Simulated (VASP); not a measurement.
A run of VASP 6.6.1:

The input INCAR:

```
SYSTEM = HgS
PREC = Accurate
ENCUT = 600
EDIFF = 1E-6
ISMEAR = 0
SIGMA = 0.1
LREAL = .False.
LASPH = .True.
NELM = 100
ALGO = Fast
ISIF = 3
LWAVE = .False.
LCHARG = .False.
GGA = PS
IBRION = 2
NSW = 100
EDIFFG = -0.005
```

Contents of KPOINTS:

```
regular mesh
0
Gamma
  14 14 14
  0 0 0
```

POSCAR

```
HgS
1.0
    0.0000000000      2.7907650000      2.7907650000
    2.7907650000      0.0000000000      2.7907650000
    2.7907650000      2.7907650000      0.0000000000
Hg S
1 1
Direct
    0.0000000000      0.0000000000      0.0000000000
    0.5000000000      0.5000000000      0.5000000000
```

Potentials or basis: VASP PAW PBE potentials, release 64 (Hg, S).

The run is started by

```console
$ cat potpaw_PBE.64/Hg/POTCAR potpaw_PBE.64/S/POTCAR > POTCAR
$ mpirun -np 1 vasp_std > vasp.out
```

Hardware: 1 thread of Intel(R) Xeon(R) Platinum 8488C (Sapphire Rapids) (shared host).

Task: Estimate the wall time of this run.

Result: It took 83 s on 1 thread of Intel(R) Xeon(R) Platinum 8488C (Sapphire Rapids), on a shared host, peak memory 0.24 GiB. Counts: scf iterations 31, k points 104, ion steps 3.
